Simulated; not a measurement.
Input of a run:

Contents of input.yaml:

```yaml
crystal:
  lattice:
    - [5.364707, -1.869004, 0.0]
    - [5.364707, 1.869004, 0.0]
    - [-1.585762, 0.0, 3.873205]
  atoms:
    - { symbol: Mo, position: [0.616846, 0.616846, 0.307843] }
    - { symbol: Mo, position: [0.383154, 0.383154, 0.692157] }
    - { symbol: "N", position: [0.584995, 0.584995, 0.844912] }
    - { symbol: "N", position: [0.415005, 0.415005, 0.155088] }
    - { symbol: "N", position: [0.833405, 0.833405, 0.55653] }
    - { symbol: "N", position: [0.166595, 0.166595, 0.44347] }
hamiltonian:
  xc: pbe
  pseudopotentials: { kind: paw }
kpoints:
  mp_grid: { grid: [8, 8, 7] }
scf:
  occupations: { method: fermi_dirac, width: 0.05 }
output:
  forces: true
  stress: true
  eigenvalues: true
relax:
  f_tol: 0.01
  max_steps: 40
  cell: { stress_tol: 0.05 }
```

Potentials or basis: built-in PAW.

Launch:

```console
$ dft run input.yaml --threads 2 --pin off --max-ram 5632MiB --backend cpu --events-out ev --progress --plain --runs-dir out
```

**Question.** What does it give for the relaxed cell?

**Answer.** a = 5.606 Å, b = 5.606 Å, c = 4.097 Å, α = 109.11°, β = 109.11°, γ = 39.22°.

**Question.** What does it give for the band gap on the k mesh?

**Answer.** None (metal or under the smearing width).

**Question.** Estimate the relaxed volume.

**Answer.** 12.72 Å³/atom.

Step by step:
```csv
step,energy change (eV),largest force (eV/Å),volume (Å³)
1,0.0000,0.4193,77.67
2,-0.0320,0.1542,76.53
3,-0.0466,0.1885,76.43
4,-0.0481,0.5597,76.68
5,-0.0610,0.1448,76.76
6,-0.0655,0.1063,76.42
7,-0.0675,0.0371,76.41
8,-0.0677,0.0099,76.45
9,-0.0679,0.0100,76.41
10,-0.0679,0.0036,76.41
11,-0.0656,0.0033,76.41
12,-0.0659,0.0105,76.32
13,-0.0658,0.0039,76.35
14,-0.0659,0.0008,76.34
15,-0.0657,0.0008,76.34
```

Caveat: the plane-wave basis is chosen anew once the cell has moved, so the energies of steps on either side of that aren't comparable; the pressure holds a Pulay correction of +0.5 GPa for the finite cutoff.

Run time: the PBE cell relaxation behind this (6 atoms in its input) took 2.3 min (wall time) on 2 threads of Intel Xeon Platinum 8375C (Ice Lake), with a peak memory of 0.58 GiB. The host was shared with other jobs. The program was a development build.
